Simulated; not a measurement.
Relaxing Cs₂Pd₃Se₄

Method: DFT PBE, scalar-relativistic, plane waves, PAW. Cutoff 420 eV, Γ-centred k mesh, Gaussian smearing, no spin polarisation in the final step.

The start is a database structure of Cs₂Pd₃Se₄, space group Fmmm (No. 69).

```xyz
9
Lattice="0.0000 5.5824 7.2787 3.2820 0.0000 7.2787 3.2820 5.5824 0.0000" Properties=species:S:1:pos:R:3 pbc="T T T"
Cs    3.2820    5.5824    9.5176
Cs    3.2820    5.5824    5.0398
Pd    0.0000    0.0000    0.0000
Pd    1.6410    2.7912    7.2787
Pd    1.6410    2.7912    0.0000
Se    3.2820    9.2914    5.6637
Se    3.2820    1.8734    8.8936
Se    3.2820    9.2914    8.8936
Se    3.2820    1.8734    5.6637
```

Steps on the 6×6×6 mesh (9 atoms). 4 of 6 steps are shown, and the free energy counts from the last. Trial steps that were taken back and renewals of the plane-wave basis can be among the rows.

```tsv
step	ΔF (meV/atom)	V (Å³/atom)	P (GPa)	largest force component (eV/Å)
1	3.3	29.63	1.10	0.117
2	0.7	30.39	0.15	0.037
3	0.3	30.77	0.05	0.010
6	0.0	31.05	0.00	0.001
```

A final relaxation ran on a 6×6×6 mesh. The relaxed crystal, Fmmm (No. 69):

```cif
data_structure
_symmetry_space_group_name_H-M 'Fmmm'
_symmetry_Int_Tables_number 69
_cell_length_a 6.6424
_cell_length_b 11.2686
_cell_length_c 14.9314
_cell_angle_alpha 90.000
_cell_angle_beta 90.000
_cell_angle_gamma 90.000
_cell_volume 1117.63
loop_
_atom_site_label
_atom_site_type_symbol
_atom_site_symmetry_multiplicity
_atom_site_Wyckoff_symbol
_atom_site_fract_x
_atom_site_fract_y
_atom_site_fract_z
_atom_site_occupancy
Cs1 Cs 8 i 0.50000 0.00000 0.15190 1
Pd1 Pd 4 a 0.00000 0.00000 0.00000 1
Pd2 Pd 8 e 0.75000 0.25000 0.00000 1
Se1 Se 16 m 0.00000 0.33211 0.39214 1
```

For Cs₂Pd₃Se₄, the volume per atom is 31.05 Å³. The density is 5.35 g/cm³ and the energy over the elements is -0.759 eV/atom. The gap on the 6×6×6 mesh is 1.09 eV.

Energies over the elements count from the elements' standard structures at the same level, with no empirical corrections.

The final run used a 6×6×6 mesh on its 9-atom cell and 0.02 eV smearing.

Symmetry constrained the relaxation, so the result can be a saddle point.

Cost: 2 runs of about 8.3 core-minutes in all, on Arm Neoverse V2 (shared hosts).